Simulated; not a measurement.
# YSi2Ru2: reading a single point

```
Y Ru Si
1.0
     0.00000    4.12578    0.00000
     4.12578    0.00000    0.00000
     2.06289    2.06289   -4.73421
Y Ru Si
1 2 2
Direct
  0.00000 0.00000 0.00000
  0.75000 0.25000 0.50000
  0.25000 0.75000 0.50000
  0.37500 0.37500 0.25000
  0.62500 0.62500 0.75000
```

Level: PBE, no spin polarisation; 420 eV; 9×9×9 Γ-centred mesh; fermi-dirac occupations (width 0.1 eV); the program, fixed geometry.

- Forces: The largest is on Si4 (and as large on other atoms): 0.84 eV/Å, components (0.00, 0.00, -0.84). It makes 180° with the line to a nearest neighbour, Si5 at 2.37 Å, pointing away from it.
- Charges: Bader charges in e: Y +1.69, Si +0.16, Ru -1.00. In the mean Y gives up most and Ru takes most.
- Electronic structure: It is a metal, with about 3 states/eV a cell as the mean within 0.25 eV of the Fermi level, mostly Ru d (53 %), Y d (23 %) and Si p (13 %).
- Stress: The pressure is 5.1 GPa (compression positive), so with the atoms held at these fractions the cell would first expand; the forces are large, so a full relaxation may end otherwise. The principal stresses 4.4, 4.4, 6.6 GPa differ, so its shape would change too.

Origin: a database entry at a rescaled volume.

The run behind this (5 atoms in its input) took 66 s of wall time on one thread (processor not recorded). The program was a development build.
